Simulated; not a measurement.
A crystal relaxed with r2SCAN+rVV10 in a plane-wave code has space group I-43m (No. 217) and a = 7.729 Å.

```tsv
atom	site	x	y	z
V	2a	0.0000	0.0000	0.0000
Tl	6b	0.0000	0.0000	0.5000
Xx	8c	0.3297	0.3297	0.3297
```

The r2SCAN gap is direct at N: 1.77 eV. With HSE06 the gap is 2.30 eV and direct, at N. Meshes: r2SCAN 6×6×6, HSE06 4×4×4. r2SCAN's ε∞ is 8.6 in all directions.

Q: Which element is Xx?
A. O
B. Te
C. Se
D. S

A: C. Xx is Se: an 8-atom cell of Tl3VSe4 (I-43m) from a materials database. V is surrounded by 4 Se at 2.28 Å; Tl is surrounded by 4 Se at 3.16 Å; Se is surrounded by 1 V at 2.28 Å and 3 Tl at 3.16 Å.

Spin-unpolarised throughout; all numbers are computed.

Spin-orbit coupling is left out; in compounds of Pb, Bi, Tl or Hg it can lower a gap by up to about 1 eV, split its edges or invert the bands.

The meshes of the hybrids are coarse, so their gaps aren't converged to the digits shown.

Cost: 7 timed runs behind this (inputs of 8 atoms) needed 16 s to 3.6 min of wall time each (median 36 s), on 4 threads of Arm Neoverse V1. The hosts were shared, and the program was a development build.
